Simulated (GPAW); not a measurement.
# NiO (Fm-3m) in GPAW: further runs

One crystal, NiO, is run at these levels: RPBE+D3(BJ), PBE; tasks: relaxation of cell and atoms, single point.

All numbers are computed with GPAW 26.7.0; they aren't measurements. Logs are shortened: lines on timing, memory, paths and dates and some standing lists are left out, and cuts for length are marked. The log counts tension as positive stress, the text compression.

**1. Starting point**

It takes space group Fm-3m (No. 225, cubic). The conventional cell has a = 4.172 Å, b = 4.172 Å, c = 4.172 Å, α = 90.00°, β = 90.00°, γ = 90.00°. Ni (site symmetry m-3m) is surrounded by 6 O at 2.09 Å. O (site symmetry m-3m) is surrounded by 6 Ni at 2.09 Å.

**2. Relaxation of cell and atoms, RPBE+D3(BJ), collinear spin, ferromagnetic start**

Contents of run.py:

```python
from ase.calculators.mixing import SumCalculator
from ase.filters import FrechetCellFilter
from ase.io import read, write
from ase.optimize import FIRE
from dftd3.ase import DFTD3
from gpaw import GPAW, PW

atoms = read('NiO.xyz')
atoms.set_initial_magnetic_moments([1.0, 0.0])

calc = GPAW(mode=PW(800),
            xc='RPBE',
            kpts={'size': (11, 11, 11), 'gamma': True},
            occupations={'name': 'fermi-dirac', 'width': 0.05},
            nbands=22,
            convergence={'density': 1e-05, 'forces': 0.0001},
            maxiter=150,
            txt='gpaw.txt')
atoms.calc = SumCalculator([calc, DFTD3(method='rpbe', damping='d3bj')])
opt = FIRE(FrechetCellFilter(atoms), trajectory='relax.traj', logfile='-')
done = opt.run(fmax=0.01, steps=100)
calc.write('gs.gpw')
write('result.traj', atoms)
print('Converged:', done)
print('Cell:', atoms.cell.cellpar().round(4))
print('Volume:', round(atoms.get_volume(), 4))
print(atoms.get_scaled_positions().round(5))
```

Contents of NiO.xyz:

```xyz
2
Lattice="0.0000000000 2.0859016414 2.0859016414 2.0859016414 0.0000000000 2.0859016414 2.0859016414 2.0859016414 0.0000000000" Properties=species:S:1:pos:R:3 pbc="T T T"
Ni     0.0000000000      0.0000000000      0.0000000000
O      2.0859016414      2.0859016414      2.0859016414
```

Potentials or basis: the program's PAW data sets (release 1.2.1) made for this functional, pw.

Started as:

```console
$ OMP_NUM_THREADS=1 python run.py
```

gpaw.txt:

```text
__  _  _
 | _ |_)|_||  |
 |__||  | ||/\| - 26.7.0

Input parameters:
  mode=PW(ecut=800.0),
  convergence={'density': 1e-05, 'forces': 0.0001},
  kpts=MonkhorstPack(size=(11, 11, 11), gamma=True),
  maxiter=150,
  nbands=22,
  occupations=Occupations(name='fermi-dirac', width=0.05),
  xc=XC(name='RPBE')

Diagonalizing LCAO Hamiltonian
Converting LCAO to pw mode

              O

       Ni

Atoms  # Å, Bohr magnetons
|   | symbol |        x |        y |        z |    initial magnetic moments |
|---|--------|----------|----------|----------|-----------------------------|
| 0 |     Ni | 0.000000 | 0.000000 | 0.000000 | ( 0.0000,  0.0000,  1.0000) |
| 1 |      O | 2.085902 | 2.085902 | 2.085902 | ( 0.0000,  0.0000,  0.0000) |

Unit cell  # Å
| periodic |        x |        y |        z |  lengths |    angles |
|----------|----------|----------|----------|----------|-----------|
|      yes | 0.000000 | 2.085902 | 2.085902 | 2.949910 | 60.000000 |
|      yes | 2.085902 | 0.000000 | 2.085902 | 2.949910 | 60.000000 |
|      yes | 2.085902 | 2.085902 | 0.000000 | 2.949910 | 60.000000 |

Number of symmetries: 48
Symmetry operations  # r_c * U_cc + t_c -> r_c
|    | kind |            matrix            |
|----|------|------------------------------|
|  0 |  σ   |  1, 0, 0,  1, 0,-1,  1,-1, 0 |
|  1 |  C2  |  1, 0, 0,  1,-1, 0,  1, 0,-1 |
|  2 |  E   |  1, 0, 0,  0, 1, 0,  0, 0, 1 |
|  3 |  σ   |  1, 0, 0,  0, 0, 1,  0, 1, 0 |
|  4 |  C4  |  1, 0,-1,  1, 0, 0,  1,-1, 0 |
|  5 |  S6  |  1, 0,-1,  1,-1, 0,  1, 0, 0 |
|  6 |  σ   |  1, 0,-1,  0, 1,-1,  0, 0,-1 |
|  7 |  C3  |  1, 0,-1,  0, 0,-1,  0, 1,-1 |
|  8 |  S6  |  1,-1, 0,  1, 0, 0,  1, 0,-1 |
|  9 |  C4  |  1,-1, 0,  1, 0,-1,  1, 0, 0 |
| 10 |  C3  |  1,-1, 0,  0,-1, 1,  0,-1, 0 |
| 11 |  σ   |  1,-1, 0,  0,-1, 0,  0,-1, 1 |
| 12 |  σ   |  0, 1, 0,  1, 0, 0,  0, 0, 1 |
| 13 |  C4  |  0, 1, 0,  0, 1,-1, -1, 1, 0 |
[... 243 lines left out ...]
Stress tensor  # eV/Ang^3
|         x |         y |         z |
|-----------|-----------|-----------|
| -0.109399 | -0.000000 | -0.000000 |
| -0.000000 | -0.109399 |  0.000000 |
| -0.000000 |  0.000000 | -0.109399 |

Forces  # eV/Ang
|       x |        y |        z |
|---------|----------|----------|
| 0.00000 | -0.00000 |  0.00000 |  # Ni   0
| 0.00000 | -0.00000 | -0.00000 |  # O    1

Interpolating wave functions to new cell

              O

       Ni

Atoms  # Å, Bohr magnetons
|   | symbol |        x |        y |        z |    initial magnetic moments |
|---|--------|----------|----------|----------|-----------------------------|
| 0 |     Ni | 0.000000 | 0.000000 | 0.000000 | ( 0.0000,  0.0000,  1.5076) |
| 1 |      O | 2.086971 | 2.086971 | 2.086971 | ( 0.0000,  0.0000,  0.2151) |

Unit cell  # Å
| periodic |        x |        y |        z |  lengths |    angles |
|----------|----------|----------|----------|----------|-----------|
|      yes | 0.000000 | 2.086971 | 2.086971 | 2.951423 | 60.000000 |
|      yes | 2.086971 | 0.000000 | 2.086971 | 2.951423 | 60.000000 |
|      yes | 2.086971 | 2.086971 | 0.000000 | 2.951423 | 60.000000 |

Number of symmetries: 48
Symmetry operations  # r_c * U_cc + t_c -> r_c
|    | kind |            matrix            |
|----|------|------------------------------|
|  0 |  σ   |  1, 0, 0,  1, 0,-1,  1,-1, 0 |
|  1 |  C2  |  1, 0, 0,  1,-1, 0,  1, 0,-1 |
|  2 |  E   |  1, 0, 0,  0, 1, 0,  0, 0, 1 |
|  3 |  σ   |  1, 0, 0,  0, 0, 1,  0, 1, 0 |
|  4 |  C4  |  1, 0,-1,  1, 0, 0,  1,-1, 0 |
|  5 |  S6  |  1, 0,-1,  1,-1, 0,  1, 0, 0 |
|  6 |  σ   |  1, 0,-1,  0, 1,-1,  0, 0,-1 |
|  7 |  C3  |  1, 0,-1,  0, 0,-1,  0, 1,-1 |
|  8 |  S6  |  1,-1, 0,  1, 0, 0,  1, 0,-1 |
|  9 |  C4  |  1,-1, 0,  1, 0,-1,  1, 0, 0 |
| 10 |  C3  |  1,-1, 0,  0,-1, 1,  0,-1, 0 |
| 11 |  σ   |  1,-1, 0,  0,-1, 0,  0,-1, 1 |
| 12 |  σ   |  0, 1, 0,  1, 0, 0,  0, 0, 1 |
| 13 |  C4  |  0, 1, 0,  0, 1,-1, -1, 1, 0 |
[... 235 lines left out ...]
Stress tensor  # eV/Ang^3
|         x |         y |         z |
|-----------|-----------|-----------|
| -0.107211 | -0.000000 | -0.000000 |
| -0.000000 | -0.107211 |  0.000000 |
| -0.000000 |  0.000000 | -0.107211 |

Forces  # eV/Ang
|        x |       y |       z |
|----------|---------|---------|
| -0.00000 | 0.00000 | 0.00000 |  # Ni   0
| -0.00000 | 0.00000 | 0.00000 |  # O    1

Interpolating wave functions to new cell

              O

       Ni

Atoms  # Å, Bohr magnetons
|   | symbol |        x |        y |        z |    initial magnetic moments |
|---|--------|----------|----------|----------|-----------------------------|
| 0 |     Ni | 0.000000 | 0.000000 | 0.000000 | ( 0.0000,  0.0000,  1.5099) |
| 1 |      O | 2.088794 | 2.088794 | 2.088794 | ( 0.0000,  0.0000,  0.2155) |

Unit cell  # Å
| periodic |        x |         y |         z |  lengths |    angles |
|----------|----------|-----------|-----------|----------|-----------|
|      yes | 0.000000 |  2.088794 |  2.088794 | 2.954001 | 60.000000 |
|      yes | 2.088794 | -0.000000 |  2.088794 | 2.954001 | 60.000000 |
|      yes | 2.088794 |  2.088794 | -0.000000 | 2.954001 | 60.000000 |

Number of symmetries: 48
Symmetry operations  # r_c * U_cc + t_c -> r_c
|    | kind |            matrix            |
|----|------|------------------------------|
|  0 |  σ   |  1, 0, 0,  1, 0,-1,  1,-1, 0 |
|  1 |  C2  |  1, 0, 0,  1,-1, 0,  1, 0,-1 |
|  2 |  E   |  1, 0, 0,  0, 1, 0,  0, 0, 1 |
|  3 |  σ   |  1, 0, 0,  0, 0, 1,  0, 1, 0 |
|  4 |  C4  |  1, 0,-1,  1, 0, 0,  1,-1, 0 |
|  5 |  S6  |  1, 0,-1,  1,-1, 0,  1, 0, 0 |
|  6 |  σ   |  1, 0,-1,  0, 1,-1,  0, 0,-1 |
|  7 |  C3  |  1, 0,-1,  0, 0,-1,  0, 1,-1 |
|  8 |  S6  |  1,-1, 0,  1, 0, 0,  1, 0,-1 |
|  9 |  C4  |  1,-1, 0,  1, 0,-1,  1, 0, 0 |
| 10 |  C3  |  1,-1, 0,  0,-1, 1,  0,-1, 0 |
| 11 |  σ   |  1,-1, 0,  0,-1, 0,  0,-1, 1 |
| 12 |  σ   |  0, 1, 0,  1, 0, 0,  0, 0, 1 |
| 13 |  C4  |  0, 1, 0,  0, 1,-1, -1, 1, 0 |
[... 520 lines left out ...]
Stress tensor  # eV/Ang^3
|         x |         y |         z |
|-----------|-----------|-----------|
| -0.099408 | -0.000000 | -0.000000 |
| -0.000000 | -0.099408 | -0.000000 |
| -0.000000 | -0.000000 | -0.099408 |

Forces  # eV/Ang
|        x |        y |       z |
|----------|----------|---------|
| -0.00000 | -0.00000 | 0.00000 |  # Ni   0
| -0.00000 | -0.00000 | 0.00000 |  # O    1

Interpolating wave functions to new cell

              O

       Ni

Atoms  # Å, Bohr magnetons
|   | symbol |        x |         y |        z |    initial magnetic moments |
|---|--------|----------|-----------|----------|-----------------------------|
| 0 |     Ni | 0.000000 | -0.000000 | 0.000000 | ( 0.0000,  0.0000,  1.5181) |
| 1 |      O | 2.090740 |  2.090740 | 2.090740 | ( 0.0000,  0.0000,  0.2170) |
[... 259 lines left out ...]
Stress tensor  # eV/Ang^3
|         x |         y |         z |
|-----------|-----------|-----------|
| -0.099601 | -0.000000 |  0.000000 |
| -0.000000 | -0.099601 |  0.000000 |
|  0.000000 |  0.000000 | -0.099601 |

Forces  # eV/Ang
|        x |       y |        z |
|----------|---------|----------|
| -0.00000 | 0.00000 | -0.00000 |  # Ni   0
| -0.00000 | 0.00000 |  0.00000 |  # O    1

Interpolating wave functions to new cell

              O

       Ni

Atoms  # Å, Bohr magnetons
|   | symbol |        x |        y |        z |    initial magnetic moments |
|---|--------|----------|----------|----------|-----------------------------|
| 0 |     Ni | 0.000000 | 0.000000 | 0.000000 | ( 0.0000,  0.0000,  1.5179) |
| 1 |      O | 2.090557 | 2.090557 | 2.090557 | ( 0.0000,  0.0000,  0.2170) |
[... 278 lines left out ...]
Atoms  # Å, Bohr magnetons
|   | symbol |        x |         y |        z |    initial magnetic moments |
|---|--------|----------|-----------|----------|-----------------------------|
| 0 |     Ni | 0.000000 | -0.000000 | 0.000000 | ( 0.0000,  0.0000,  1.5175) |
| 1 |      O | 2.090300 |  2.090300 | 2.090300 | ( 0.0000,  0.0000,  0.2169) |

Unit cell  # Å
| periodic |        x |         y |         z |  lengths |    angles |
|----------|----------|-----------|-----------|----------|-----------|
|      yes | 0.000000 |  2.090300 |  2.090300 | 2.956131 | 60.000000 |
|      yes | 2.090300 | -0.000000 |  2.090300 | 2.956131 | 60.000000 |
|      yes | 2.090300 |  2.090300 | -0.000000 | 2.956131 | 60.000000 |

Number of symmetries: 48
Symmetry operations  # r_c * U_cc + t_c -> r_c
|    | kind |            matrix            |
|----|------|------------------------------|
|  0 |  σ   |  1, 0, 0,  1, 0,-1,  1,-1, 0 |
|  1 |  C2  |  1, 0, 0,  1,-1, 0,  1, 0,-1 |
|  2 |  E   |  1, 0, 0,  0, 1, 0,  0, 0, 1 |
|  3 |  σ   |  1, 0, 0,  0, 0, 1,  0, 1, 0 |
|  4 |  C4  |  1, 0,-1,  1, 0, 0,  1,-1, 0 |
|  5 |  S6  |  1, 0,-1,  1,-1, 0,  1, 0, 0 |
|  6 |  σ   |  1, 0,-1,  0, 1,-1,  0, 0,-1 |
|  7 |  C3  |  1, 0,-1,  0, 0,-1,  0, 1,-1 |
|  8 |  S6  |  1,-1, 0,  1, 0, 0,  1, 0,-1 |
|  9 |  C4  |  1,-1, 0,  1, 0,-1,  1, 0, 0 |
| 10 |  C3  |  1,-1, 0,  0,-1, 1,  0,-1, 0 |
| 11 |  σ   |  1,-1, 0,  0,-1, 0,  0,-1, 1 |
| 12 |  σ   |  0, 1, 0,  1, 0, 0,  0, 0, 1 |
| 13 |  C4  |  0, 1, 0,  0, 1,-1, -1, 1, 0 |
[... 233 lines left out ...]
Stress tensor  # eV/Ang^3
|         x |         y |         z |
|-----------|-----------|-----------|
| -0.100479 | -0.000000 | -0.000000 |
| -0.000000 | -0.100479 |  0.000000 |
| -0.000000 |  0.000000 | -0.100479 |

Forces  # eV/Ang
|        x |        y |       z |
|----------|----------|---------|
|  0.00000 | -0.00000 | 0.00000 |  # Ni   0
| -0.00000 | -0.00000 | 0.00000 |  # O    1

Interpolating wave functions to new cell

              O

       Ni

Atoms  # Å, Bohr magnetons
|   | symbol |        x |         y |        z |    initial magnetic moments |
|---|--------|----------|-----------|----------|-----------------------------|
| 0 |     Ni | 0.000000 | -0.000000 | 0.000000 | ( 0.0000,  0.0000,  1.5170) |
| 1 |      O | 2.089988 |  2.089988 | 2.089988 | ( 0.0000,  0.0000,  0.2168) |
[... 259 lines left out ...]
Stress tensor  # eV/Ang^3
|         x |         y |         z |
|-----------|-----------|-----------|
| -0.101112 | -0.000000 |  0.000000 |
| -0.000000 | -0.101112 |  0.000000 |
|  0.000000 |  0.000000 | -0.101112 |

Forces  # eV/Ang
|        x |       y |        z |
|----------|---------|----------|
|  0.00000 | 0.00000 |  0.00000 |  # Ni   0
| -0.00000 | 0.00000 | -0.00000 |  # O    1

Interpolating wave functions to new cell

              O

       Ni

Atoms  # Å, Bohr magnetons
|   | symbol |         x |         y |        z |    initial magnetic moments |
|---|--------|-----------|-----------|----------|-----------------------------|
| 0 |     Ni | -0.000000 | -0.000000 | 0.000000 | ( 0.0000,  0.0000,  1.5163) |
| 1 |      O |  2.089642 |  2.089642 | 2.089642 | ( 0.0000,  0.0000,  0.2167) |

Unit cell  # Å
| periodic |        x |        y |         z |  lengths |    angles |
|----------|----------|----------|-----------|----------|-----------|
|      yes | 0.000000 | 2.089642 |  2.089642 | 2.955200 | 60.000000 |
|      yes | 2.089642 | 0.000000 |  2.089642 | 2.955200 | 60.000000 |
|      yes | 2.089642 | 2.089642 | -0.000000 | 2.955200 | 60.000000 |

Number of symmetries: 48
Symmetry operations  # r_c * U_cc + t_c -> r_c
|    | kind |            matrix            |
|----|------|------------------------------|
|  0 |  σ   |  1, 0, 0,  1, 0,-1,  1,-1, 0 |
|  1 |  C2  |  1, 0, 0,  1,-1, 0,  1, 0,-1 |
|  2 |  E   |  1, 0, 0,  0, 1, 0,  0, 0, 1 |
|  3 |  σ   |  1, 0, 0,  0, 0, 1,  0, 1, 0 |
|  4 |  C4  |  1, 0,-1,  1, 0, 0,  1,-1, 0 |
|  5 |  S6  |  1, 0,-1,  1,-1, 0,  1, 0, 0 |
|  6 |  σ   |  1, 0,-1,  0, 1,-1,  0, 0,-1 |
|  7 |  C3  |  1, 0,-1,  0, 0,-1,  0, 1,-1 |
[... 239 lines left out ...]
Stress tensor  # eV/Ang^3
|         x |         y |         z |
|-----------|-----------|-----------|
| -0.101804 | -0.000000 | -0.000000 |
| -0.000000 | -0.101804 |  0.000000 |
| -0.000000 |  0.000000 | -0.101804 |

Forces  # eV/Ang
|       x |        y |        z |
|---------|----------|----------|
| 0.00000 |  0.00000 | -0.00000 |  # Ni   0
| 0.00000 | -0.00000 | -0.00000 |  # O    1

# Writing to gs.gpw (mode='')
```

Run time: 5.1 min. Hardware: 1 thread of Arm Neoverse V1, shared host; peak memory 0.38 GiB.

Results:

- Free energy: -14.7279 eV
- Relaxed volume: 9.12 Å³/atom
- Relaxed cell: a = 2.955 Å, b = 2.955 Å, c = 2.955 Å, α = 60.00°, β = 60.00°, γ = 60.00°
- Space group after relaxing (to 0.05 Å): Fm-3m (No. 225)
- Energy gained by relaxing: 0.4 meV/atom
- Ionic steps: 9
- Pressure after relaxing: -0.1 GPa
- Band gap on the k mesh: none (metal or under the smearing width)
- Net moment: 1.82 μB per cell
- Site moments: Ni +1.52; O +0.22 μB
- Dispersion energy per atom: -1.130 eV

Step by step:
```tsv
step	energy change (eV)	largest force (eV/Å)	pressure (GPa)	volume (Å³)
1	0.0000	0.0000	1.81	18.15
2	-0.0003	0.0000	1.27	18.18
3	-0.0007	0.0000	0.36	18.23
4	-0.0007	0.0000	-0.63	18.28
5	-0.0008	0.0000	-0.59	18.28
6	-0.0007	0.0000	-0.50	18.27
7	-0.0008	0.0000	-0.38	18.27
8	-0.0008	0.0000	-0.22	18.26
9	-0.0008	0.0000	-0.05	18.25
```

Final structure:
```xyz
2
Lattice="0.0000 2.0896 2.0896 2.0896 0.0000 2.0896 2.0896 2.0896 0.0000" Properties=species:S:1:pos:R:3 pbc="T T T"
Ni    0.0000    0.0000    0.0000
O     2.0896    2.0896    2.0896
```

Caveat: each step starts from the last one's moments, so a moment once lost doesn't come back; the stock nickel data set gives pressures a few GPa off other programs; the real-space grid changes only in steps as the cell moves; a cell with one magnetic atom can't hold antiferromagnetic order, which such compounds often take; semilocal functionals often make such compounds metallic where correlation or magnetic order opens a gap, which also shifts bond lengths; pairwise dispersion overbinds metals, which lowers pressure and volume. Zero-point motion and thermal expansion aren't in these numbers.

**3. Single point, PBE, collinear spin, ferromagnetic start**

Contents of run.py:

```python
from ase.dft.bandgap import bandgap
from ase.io import read, write
from ase.units import GPa
from gpaw import GPAW, PW

atoms = read('NiO.xyz')
atoms.set_initial_magnetic_moments([1.0, 0.0])

calc = GPAW(mode=PW(800),
            xc='PBE',
            kpts={'size': (11, 11, 11), 'gamma': True},
            occupations={'name': 'methfessel-paxton', 'order': 0, 'width': 0.027000000000000003},
            nbands=22,
            convergence={'density': 1e-05, 'energy': 1e-05},
            maxiter=150,
            txt='gpaw.txt')
atoms.calc = calc
energy = atoms.get_potential_energy()
forces = atoms.get_forces()
stress = atoms.get_stress()
calc.write('gs.gpw')
write('result.traj', atoms)
print(f'Energy: {energy:.6f} eV')
print('Forces (eV/A):')
print(forces.round(4))
print('Stress (GPa):', (stress / GPa).round(3))
print('Moments:', calc.get_magnetic_moments().round(3))
print('Fermi level:', round(calc.get_fermi_level(), 4), 'eV')
print(f'Gap: {bandgap(calc)[0]:.4f} eV, direct: {bandgap(calc, direct=True)[0]:.4f} eV')
```

NiO.xyz is that of step 2.

Potentials or basis: GPAW PAW data sets (gpaw-data 1.2.1), pw.

Started as:

```console
$ OMP_NUM_THREADS=1 python run.py
```

It took 80 s on 1 thread of Arm Neoverse V1, shared host; peak memory 0.19 GiB.

It converged, with:

```yaml
Free_energy: -13.3293 eV
Pressure: 10.2 GPa
Band_gap_on_the_k_mesh: none (metal or under the smearing width)
Net_moment: 1.78 μB per cell
Site_moments: Ni +1.48; O +0.21 μB
```

Levels at points of the mesh, in eV from the Fermi level:
Spin up:
```csv
k point,band 9,band 10,band 11,band 12,band 13,band 14,band 15,band 16
"(0.00, 0.00, 0.00)",-3.14,-2.70,-2.70,-2.70,1.36,17.63,18.75,18.75
```
Spin down:
```csv
k point,band 6,band 7,band 8,band 9,band 10,band 11,band 12,band 13,band 14,band 15
"(0.00, 0.00, 0.00)",-2.63,-2.63,-1.87,-1.87,-1.87,-0.58,-0.58,1.71,17.55,18.99
```

Caveat: the stock nickel data set gives pressures a few GPa off other programs; a cell with one magnetic atom can't hold antiferromagnetic order, which such compounds often take; semilocal functionals often make such compounds metallic where correlation or magnetic order opens a gap, which also shifts bond lengths.

(Continued in part 2 of 2.)
